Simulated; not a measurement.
# PbO (P4/nmm): a single-point run

The task is a single-point run on PbO (P4/nmm). The structure is shown as the input types it.

Computed with an electronic-structure code (DFT PBE, scalar-relativistic, plane waves, PAW, unless a step's input says otherwise).

1 further run of the same task is left out (it didn't finish).

**What is known from experiment.**

Neutron diffraction at 300 K, quoted from earlier work, gives $a = 5.6253$ Å and $c = 5.0259$ Å [2]. These lengths describe a C-centred cell of doubled volume, so $a$ must be divided by $\sqrt{2}$ for the standard primitive cell. Thermal expansion makes the cell volume at 300 K slightly larger than that of a static calculation.

Reflectivity of melt-grown, lamellar single crystals gives a band gap of $1.8 \pm 0.1$ eV [1]. Oxygen K-edge X-ray emission and absorption at room temperature, with the band edges read from second derivatives, give $1.9 \pm 0.2$ eV for powder and $2.1 \pm 0.2$ eV for an evaporated polycrystalline film, mainly $\alpha$-PbO with a thin $\beta$-PbO seeding layer [2]. The three gaps agree within their uncertainties.

In the same film the conduction-band edge lies at a photon energy of 529.3 eV in the oxygen K-edge absorption spectrum [2]. This energy is measured from the O 1s core level and depends on the calibration, here against bismuth germanium oxide.

The undoped single crystals have a Seebeck coefficient of about $+2$ mV/K at 300 K in the dark, which the source takes as a sign of intrinsic p-type conduction [1]. This value depends on the carrier density of the sample.

Sources

[1] "Photo-Seebeck effect in tetragonal PbO single crystals" (2013, arXiv:1310.2492)
[2] "X-ray spectroscopic study of amorphous and polycrystalline PbO films, α-PbO, and β-PbO for direct conversion imaging" (2017, doi:10.1038/s41598-017-13703-7)

This is context; the session makes no direct comparison.

## 1. Starting point

Symmetry: P4/nmm, No. 129, tetragonal system. The conventional cell has a = 4.057 Å, b = 4.057 Å, c = 5.597 Å, α = 90.00°, β = 90.00°, γ = 90.00°. Pb (site symmetry 4mm) has 4 O at 2.35 Å as nearest neighbours. O (site symmetry -4m2) has 4 Pb at 2.35 Å as nearest neighbours.

As a file:

```xyz
4
Lattice="4.0568 0.0000 0.0000 0.0000 4.0568 0.0000 0.0000 0.0000 5.5971" Properties=species:S:1:pos:R:3 pbc="T T T"
Pb    2.0284    0.0000    1.1900
Pb    0.0000    2.0284    4.4070
O     0.0000    0.0000    0.0000
O     2.0284    2.0284    0.0000
```

## 2. Input and run

input.yaml reads:

```yaml
crystal:
  lattice:
    - [4.0568204757, 0.0, 0.0]
    - [0.0, 4.0568204757, 0.0]
    - [0.0, 0.0, 5.597075029]
  atoms:
    - { symbol: Pb, position: [0.5, 0.0, 0.2126163549] }
    - { symbol: Pb, position: [0.0, 0.5, 0.7873836451] }
    - { symbol: O, position: [0.0, 0.0, 0.0] }
    - { symbol: O, position: [0.5, 0.5, 0.0] }
basis:
  ecutwfc: 30
  ecutrho_ratio: 4
kpoints:
  mp_grid: { grid: [8, 8, 6] }
hamiltonian:
  xc: pbe
scf:
  occupations: { method: gaussian, width: 0.05 }
  max_iter: 50
output:
  forces: true
  stress: true
```

Started as:

```bash
> dft run input.yaml --threads 2 --pin off --max-ram 2662MiB --backend cpu --events-out ev --progress --plain --runs-dir out
```

Q: Will this input give a usable result? If not, why, and what should change?

The run converged and reported no error, with warnings (cutoff below recommended). It gives a pressure of -403 GPa and a largest force of 80.5 eV/Å, which is large.

The suspect setting: basis.ecutwfc is 30. With so few plane waves the basis is incomplete by a wide margin. The potentials' recommended cutoff is 420 eV.

Run again and compare: set basis.ecutwfc to 420.

One of the runs behind this, the PBE single point (4 atoms in its input), took 32 s on 2 threads of Arm Neoverse V1, with a peak memory of 0.48 GiB. The host was shared with other jobs. The program was a development build.
